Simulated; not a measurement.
The system is VS2.

```
CELL_PARAMETERS angstrom
3.26967 0.00000 0.00000
-1.63483 2.83161 0.00000
0.00000 0.00000 5.93307
ATOMIC_POSITIONS crystal
V 0.00000 0.00000 0.00000
S 0.33333 0.66667 0.23938
S 0.66667 0.33333 0.76062
```

The cell is a database's computed one.

| Item | Value |
| --- | --- |
| Program | unnamed code |
| Task | relaxation of cell and atoms |
| Functional | LDA |
| Potentials or basis | built-in PAW |
| Cutoff | 420 eV (not typed: the program's choice for these potentials) |
| k mesh | 9 × 9 × 5 |
| Occupations | fermi-dirac, width 0.05 eV |
| Spin | collinear spin, ferromagnetic start |
| Starting moments | [2.0, 0.0, 0.0] μB |

At the start: volume 18.31 Å³/atom.

Problem. How do energy, volume and symmetry change on relaxing?

Solution. It ends after 6 steps and the volume is 15.46 Å³/atom (-15.6 %); space group P-3m1 (No. 164, to 0.05 Å); moment 0.00 μB per cell.

The path:
```
step  energy change (eV)  largest force (eV/Å)  volume (Å³)
   1              0.0000                0.2445        54.93
   2             -0.2047                0.4468        48.85
   3             -0.2322                0.1104        46.43
   4             -0.2355                0.0236        46.36
   5             -0.2356                0.0010        46.39
   6             -0.2347                0.0008        46.39
```

Final structure:
```
V S
1.0
     3.10340    0.00000    0.00000
    -1.55170    2.68762    0.00000
     0.00000    0.00000    5.56161
V S
1 2
Direct
  0.00000 0.00000 0.00000
  0.33333 0.66667 0.26162
  0.66667 0.33333 0.73838
```

Caveat: the volume moved by over 15 %; the plane-wave basis is chosen anew once the cell has moved, so the energies of steps on either side of that aren't comparable; the PAW data sets come from PBE, with cores solved anew for the run's functional, which leaves a small shift of forces and pressure; the starting moments weren't kept.

Run time: the LDA cell relaxation behind this (3 atoms in its input) needed 18 s of wall time on 2 threads of Intel Xeon Platinum 8175M (Skylake/Cascade Lake), with a peak memory of 0.44 GiB. Launch command: `dft run input.yaml --threads 2 --pin off --max-ram 5632MiB --backend cpu --events-out ev --progress --plain --runs-dir out`. The host was shared with other jobs. The program was a development build.
